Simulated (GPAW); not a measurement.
# Cr (Im-3m) in GPAW: further runs, part 2 of 2

GPAW 26.7.0. The steps go on from the part before.

## Step 3: Single point, PBE, collinear spin, ferromagnetic start

run.py

```python
from ase.dft.bandgap import bandgap
from ase.io import read, write
from ase.units import GPa
from gpaw import GPAW, PW

atoms = read('Cr.xyz')
atoms.set_initial_magnetic_moments([3.0])

calc = GPAW(mode=PW(600),
            xc='PBE',
            kpts={'size': (12, 12, 12), 'gamma': True},
            occupations={'name': 'methfessel-paxton', 'order': 0, 'width': 0.026000000000000002},
            nbands=11,
            convergence={'density': 1e-05, 'energy': 1e-05},
            maxiter=150,
            txt='gpaw.txt')
atoms.calc = calc
energy = atoms.get_potential_energy()
forces = atoms.get_forces()
stress = atoms.get_stress()
calc.write('gs.gpw')
write('result.traj', atoms)
print(f'Energy: {energy:.6f} eV')
print('Forces (eV/A):')
print(forces.round(4))
print('Stress (GPa):', (stress / GPa).round(3))
print('Moments:', calc.get_magnetic_moments().round(3))
print('Fermi level:', round(calc.get_fermi_level(), 4), 'eV')
print(f'Gap: {bandgap(calc)[0]:.4f} eV, direct: {bandgap(calc, direct=True)[0]:.4f} eV')
```

Cr.xyz

```xyz
1
Lattice="-1.4844496776 1.4844496776 1.4844496776 1.4844496776 -1.4844496776 1.4844496776 1.4844496776 1.4844496776 -1.4844496776" Properties=species:S:1:pos:R:3 pbc="T T T"
Cr     0.0000000000      0.0000000000      0.0000000000
```

Potentials or basis: GPAW PAW data sets (gpaw-data 1.2.1), pw.

On the command line:

```sh
> OMP_NUM_THREADS=1 python run.py
```

Hardware: 1 thread of Intel Xeon Platinum 8259CL at 2.50GHz (Skylake/Cascade Lake), shared host.

It converged, with:

```
Free energy            : -9.2514 eV
Pressure               : -25.5 GPa
Band gap on the k mesh : none (metal or under the smearing width)
Net moment             : 0.00 μB per cell
```

Levels at points of the mesh, in eV from the Fermi level:
Spin up:
```
           k point  band 1  band 2  band 3  band 4  band 5  band 6  band 7
(0.00, 0.00, 0.00)   -7.32   -0.76   -0.76   -0.76    0.95    0.95   10.01
(0.50, 0.50, 0.00)   -3.78   -2.03    0.92    0.93    1.21    2.33    8.52
(0.50, 0.50, 0.50)   -3.55   -3.55    2.01    2.01    2.01    8.92    8.92
```
Spin down:
| k point | band 1 | band 2 | band 3 | band 4 | band 5 | band 6 | band 7 |
| --- | --- | --- | --- | --- | --- | --- | --- |
| (0.00, 0.00, 0.00) | -7.32 | -0.76 | -0.76 | -0.76 | 0.95 | 0.95 | 10.01 |
| (0.50, 0.50, 0.00) | -3.78 | -2.03 | 0.92 | 0.93 | 1.21 | 2.33 | 8.52 |
| (0.50, 0.50, 0.50) | -3.55 | -3.55 | 2.01 | 2.01 | 2.01 | 8.92 | 8.92 |

Caveat: the starting moments collapsed, and a magnetic state may lie lower; so large a pressure means that the cell lies far from this level's equilibrium, or that cutoff or potentials fall short.

## Step 4: Relaxation of cell and atoms, PBE+D3(BJ), collinear spin, ferromagnetic start

run.py

```python
from ase.calculators.mixing import SumCalculator
from ase.filters import FrechetCellFilter
from ase.io import read, write
from ase.optimize import BFGS
from dftd3.ase import DFTD3
from gpaw import GPAW, PW

atoms = read('POSCAR')
atoms.set_initial_magnetic_moments([3.0])

calc = GPAW(mode=PW(600),
            xc='PBE',
            kpts={'size': (12, 12, 12), 'gamma': True},
            occupations={'name': 'fermi-dirac', 'width': 0.05},
            nbands=11,
            convergence={'density': 1e-05, 'forces': 0.0001},
            maxiter=150,
            txt='gpaw.txt')
atoms.calc = SumCalculator([calc, DFTD3(method='pbe', damping='d3bj')])
opt = BFGS(FrechetCellFilter(atoms), trajectory='relax.traj', logfile='-')
done = opt.run(fmax=0.05, steps=60)
calc.write('gs.gpw')
write('result.traj', atoms)
print('Converged:', done)
print('Cell:', atoms.cell.cellpar().round(4))
print('Volume:', round(atoms.get_volume(), 4))
print(atoms.get_scaled_positions().round(5))
```

POSCAR

```
Cr
1.0
   -1.4844496776      1.4844496776      1.4844496776
    1.4844496776     -1.4844496776      1.4844496776
    1.4844496776      1.4844496776     -1.4844496776
Cr
1
Direct
    0.0000000000      0.0000000000      0.0000000000
```

On the command line:

```sh
> OMP_NUM_THREADS=1 python run.py
```

The run converged. Its results:

| Item | Value |
| --- | --- |
| Free energy | -9.8963 eV |
| Relaxed volume | 11.17 Å³/atom |
| Relaxed cell | a = 2.439 Å, b = 2.439 Å, c = 2.439 Å, α = 109.47°, β = 109.47°, γ = 109.47° |
| Space group after relaxing (to 0.05 Å) | Im-3m (No. 229) |
| Energy gained by relaxing | 209.2 meV/atom |
| Ionic steps | 4 |
| Pressure after relaxing | -0.2 GPa |
| Band gap on the k mesh | none (metal or under the smearing width) |
| Net moment | 0.00 μB per cell |
| Dispersion energy per atom | -0.513 eV |

The path:
| step | energy change (eV) | largest force (eV/Å) | pressure (GPa) | volume (Å³) |
| --- | --- | --- | --- | --- |
| 1 | 0.0000 | 0.0000 | -31.00 | 13.08 |
| 2 | -0.1872 | 0.0000 | -12.51 | 11.74 |
| 3 | -0.2077 | 0.0000 | 3.03 | 11.04 |
| 4 | -0.2092 | 0.0000 | -0.18 | 11.17 |

Final structure:
```yaml
crystal:
  lattice:
    - [-1.40800, 1.40800, 1.40800]
    - [1.40800, -1.40800, 1.40800]
    - [1.40800, 1.40800, -1.40800]
  atoms:
    - { symbol: Cr, position: [0.00000, 0.00000, 0.00000] }
```

Levels at points of the mesh, in eV from the Fermi level:
Spin up:
```
           k point  band 1  band 2  band 3  band 4  band 5  band 6  band 7
(0.00, 0.00, 0.00)   -7.91   -0.93   -0.93   -0.93    1.17    1.17   10.04
(0.50, 0.50, 0.00)   -4.52   -2.52    1.18    1.27    1.52    2.96    9.98
(0.50, 0.50, 0.50)   -4.45   -4.45    2.55    2.55    2.55    9.48    9.48
```
Spin down:
```csv
k point,band 1,band 2,band 3,band 4,band 5,band 6,band 7
"(0.00, 0.00, 0.00)",-7.91,-0.93,-0.93,-0.93,1.17,1.17,10.04
"(0.50, 0.50, 0.00)",-4.52,-2.52,1.18,1.27,1.52,2.96,9.98
"(0.50, 0.50, 0.50)",-4.45,-4.45,2.55,2.55,2.55,9.48,9.48
```

Caveat: each step starts from the last one's moments, so a moment once lost doesn't come back; the starting moments collapsed, and a magnetic state may lie lower; the real-space grid changes only in steps as the cell moves; pairwise dispersion overbinds metals, which lowers pressure and volume.

## Step 5: Relaxation of cell and atoms, PBE+D4, collinear spin, ferromagnetic start

Edit run.py of step 4 so:

```diff
@@ -3,4 +3,4 @@
 from ase.io import read, write
-from ase.optimize import BFGS
-from dftd3.ase import DFTD3
+from ase.optimize import LBFGS
+from dftd4.ase import DFTD4
 from gpaw import GPAW, PW
@@ -18,5 +18,5 @@
             txt='gpaw.txt')
-atoms.calc = SumCalculator([calc, DFTD3(method='pbe', damping='d3bj')])
-opt = BFGS(FrechetCellFilter(atoms), trajectory='relax.traj', logfile='-')
-done = opt.run(fmax=0.05, steps=60)
+atoms.calc = SumCalculator([calc, DFTD4(method='pbe')])
+opt = LBFGS(FrechetCellFilter(atoms), trajectory='relax.traj', logfile='-')
+done = opt.run(fmax=0.02, steps=100)
 calc.write('gs.gpw')
```

POSCAR is that of step 4.

Potentials or basis: GPAW PAW data sets (gpaw-data 1.2.1), pw.

On the command line:

```sh
> OMP_NUM_THREADS=1 python run.py
```

gpaw.txt:

```text
__  _  _
 | _ |_)|_||  |
 |__||  | ||/\| - 26.7.0

Input parameters:
  mode=PW(ecut=600.0),
  convergence={'density': 1e-05, 'forces': 0.0001},
  kpts=MonkhorstPack(size=(12, 12, 12), gamma=True),
  maxiter=150,
  nbands=11,
  occupations=Occupations(name='fermi-dirac', width=0.05),
  xc=XC(name='PBE')

Diagonalizing LCAO Hamiltonian
Converting LCAO to pw mode

       Cr

Atoms  # Å, Bohr magnetons
|   | symbol |        x |        y |        z |    initial magnetic moments |
|---|--------|----------|----------|----------|-----------------------------|
| 0 |     Cr | 0.000000 | 0.000000 | 0.000000 | ( 0.0000,  0.0000,  3.0000) |

Unit cell  # Å
| periodic |         x |         y |         z |  lengths |     angles |
|----------|-----------|-----------|-----------|----------|------------|
|      yes | -1.484450 |  1.484450 |  1.484450 | 2.571142 | 109.471221 |
|      yes |  1.484450 | -1.484450 |  1.484450 | 2.571142 | 109.471221 |
|      yes |  1.484450 |  1.484450 | -1.484450 | 2.571142 | 109.471221 |
[... 198 lines left out ...]
Total magnetic moment: (0.000000, 0.000000, -0.000000)

Local magnetic moments
|        x |        y |        z |
|----------|----------|----------|
| 0.000000 | 0.000000 | 0.000001 |  # Cr   0

Fermi level: 9.512
Eigenvalues  # (at kpt = [-0.000, -0.000, -0.000])
[... 514 lines left out ...]
| -0.056900 | -0.000000 | -0.000000 |
| -0.000000 | -0.056900 | -0.000000 |
| -0.000000 | -0.000000 | -0.056900 |

Forces  # eV/Ang
|        x |        y |       z |
|----------|----------|---------|
| -0.00000 | -0.00000 | 0.00000 |  # Cr   0

Interpolating wave functions to new cell

       Cr

Atoms  # Å, Bohr magnetons
|   | symbol |        x |         y |        z |    initial magnetic moments |
|---|--------|----------|-----------|----------|-----------------------------|
| 0 |     Cr | 0.000000 | -0.000000 | 0.000000 | ( 0.0000,  0.0000, -0.0000) |

Unit cell  # Å
| periodic |         x |         y |         z |  lengths |     angles |
|----------|-----------|-----------|-----------|----------|------------|
|      yes | -1.410336 |  1.410336 |  1.410336 | 2.442774 | 109.471221 |
|      yes |  1.410336 | -1.410336 |  1.410336 | 2.442774 | 109.471221 |
|      yes |  1.410336 |  1.410336 | -1.410336 | 2.442774 | 109.471221 |
[... 193 lines left out ...]
Total magnetic moment: (0.000000, 0.000000, 0.000000)

Local magnetic moments
|        x |        y |        z |
|----------|----------|----------|
| 0.000000 | 0.000000 | 0.000000 |  # Cr   0

Fermi level: 11.708
Eigenvalues  # (at kpt = [-0.000, -0.000, -0.000])
| band index |      eig [eV] | occ [0-1] |      eig [eV] | occ [0-1] |
|------------|---------------|-----------|---------------|-----------|
|          0 |         3.817 |     1.000 |         3.817 |     1.000 |
|          1 |        10.782 |     1.000 |        10.782 |     1.000 |
|          2 |        10.782 |     1.000 |        10.782 |     1.000 |
|          3 |        10.782 |     1.000 |        10.782 |     1.000 |
|          4 |        12.867 |     0.000 |        12.867 |     0.000 |
|          5 |        12.867 |     0.000 |        12.867 |     0.000 |
|          6 |        21.750 |     0.000 |        21.750 |     0.000 |
|          7 |        21.750 |     0.000 |        21.750 |     0.000 |
|          8 |        21.750 |     0.000 |        21.750 |     0.000 |
|          9 |        29.761 |     0.000 |        29.761 |     0.000 |
|         10 |        35.111 |     0.000 |        35.111 |     0.000 |
[... 4 lines left out ...]
Stress tensor  # eV/Ang^3
|         x |         y |         z |
|-----------|-----------|-----------|
| -0.037617 | -0.000000 |  0.000000 |
| -0.000000 | -0.037617 |  0.000000 |
|  0.000000 |  0.000000 | -0.037617 |

Forces  # eV/Ang
|       x |       y |       z |
|---------|---------|---------|
| 0.00000 | 0.00000 | 0.00000 |  # Cr   0

# Writing to gs.gpw (mode='')
```

Hardware: 1 thread of Intel Xeon Platinum 8259CL at 2.50GHz (Skylake/Cascade Lake), shared host.

Results:

- Free energy: -9.8473 eV
- Relaxed volume: 11.22 Å³/atom
- Relaxed cell: a = 2.443 Å, b = 2.443 Å, c = 2.443 Å, α = 109.47°, β = 109.47°, γ = 109.47°
- Space group after relaxing (to 0.05 Å): Im-3m (No. 229)
- Energy gained by relaxing: 196.3 meV/atom
- Ionic steps: 4
- Pressure after relaxing: -0.2 GPa
- Band gap on the k mesh: none (metal or under the smearing width)
- Net moment: 0.00 μB per cell
- Dispersion energy per atom: -0.461 eV

Step by step:
| step | energy change (eV) | largest force (eV/Å) | pressure (GPa) | volume (Å³) |
| --- | --- | --- | --- | --- |
| 1 | 0.0000 | 0.0000 | -30.12 | 13.08 |
| 2 | -0.1761 | 0.0000 | -11.99 | 11.78 |
| 3 | -0.1949 | 0.0000 | 2.81 | 11.10 |
| 4 | -0.1963 | 0.0000 | -0.16 | 11.22 |

Final structure:
```
Cr
1.0
    -1.41034    1.41034    1.41034
     1.41034   -1.41034    1.41034
     1.41034    1.41034   -1.41034
Cr
1
Direct
  0.00000 0.00000 0.00000
```

Caveat: each step starts from the last one's moments, so a moment once lost doesn't come back; the starting moments collapsed, and a magnetic state may lie lower; the real-space grid changes only in steps as the cell moves; pairwise dispersion overbinds metals, which lowers pressure and volume.
